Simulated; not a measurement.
Density of states of ZrCl

```cif
data_structure
_symmetry_space_group_name_H-M 'P 1'
_symmetry_Int_Tables_number 1
_cell_length_a 9.1021
_cell_length_b 9.1021
_cell_length_c 9.1021
_cell_angle_alpha 21.593
_cell_angle_beta 21.593
_cell_angle_gamma 21.593
_cell_volume 89.49
loop_
_atom_site_label
_atom_site_type_symbol
_atom_site_fract_x
_atom_site_fract_y
_atom_site_fract_z
_atom_site_occupancy
Zr1 Zr 0.12760 0.12760 0.12760 1
Zr2 Zr 0.87240 0.87240 0.87240 1
Cl1 Cl 0.37080 0.37080 0.37080 1
Cl2 Cl 0.62920 0.62920 0.62920 1
```

The runs use the primitive cell with vectors (1.705, 0.984, 8.887), (-1.705, 0.984, 8.887), (0.000, -1.969, 8.887) Å, to which the k mesh refers.

The geometry is COD entry 1530903, unchecked; take it as a test cell.

Level of theory: DFT, PBE, all-electron LAPW, scalar-relativistic.

Settings: a Γ-centred 9×9×9 k mesh, Fermi–Dirac smearing of 0.02 eV, basis error target 0.5 meV/atom, no spin polarisation.

Which of the resolved shells contributes most within 0.3 eV of the Fermi level?

Zr 4d, with 89 % of all states there; Cl 3p follows with 8 %.

Where is the centre of the filled Zr 4d states between -14 eV and the top of the filled states?

-1.77 eV from the Fermi level.

Tabulate the density of states.

States per eV and cell, averaged over 0.4 eV, from -5.8 to 3.6 eV, with energies (bin centres) from the Fermi level; empty bins are left out. The partial columns, the largest 3 alone, are projections on Löwdin-orthogonalised atomic shells (those that the program's projection atoms carry: the occupied ones and, for some elements, an empty d or f shell; other empty shells have no column), summed over atoms of an element. Weights on diffuse s and p shells depend on that basis and aren't pure angular character.
```
E (eV)  total  Zr 4d  Cl 3p  Zr 5s
  -5.7   0.02   0.00   0.01   0.01
  -5.3   0.87   0.04   0.70   0.12
  -4.9   4.80   0.31   4.18   0.26
  -4.5   3.22   0.20   2.73   0.23
  -4.1   1.37   0.07   0.99   0.26
  -3.7   1.32   0.10   1.03   0.15
  -3.3   2.28   0.32   1.54   0.34
  -2.9   3.03   0.60   2.06   0.28
  -2.5   6.34   2.01   3.70   0.46
  -2.1   5.72   2.40   2.91   0.24
  -1.7   4.17   1.74   2.17   0.15
  -1.3   5.44   1.87   3.12   0.29
  -0.9   5.48   3.68   1.10   0.38
  -0.5   0.63   0.53   0.07   0.02
  -0.1   0.36   0.33   0.02   0.00
   0.3   4.47   3.84   0.49   0.06
   0.7   3.44   2.88   0.45   0.04
   1.1   2.30   1.91   0.28   0.05
   1.5   3.68   3.21   0.31   0.04
   1.9   4.20   3.41   0.38   0.15
   2.3   3.10   2.50   0.25   0.17
   2.7   1.39   1.14   0.08   0.08
   3.1   1.54   1.43   0.03   0.03
   3.5   2.84   2.60   0.07   0.08
```

The run behind this (4 atoms in its input) needed 1.8 min of wall time on one thread (processor not recorded). Command: `dft run input.yaml --threads 1 --pin off --max-ram 3072MiB --backend cpu --events-out ev --progress --plain --runs-dir out`. The program was a development build.
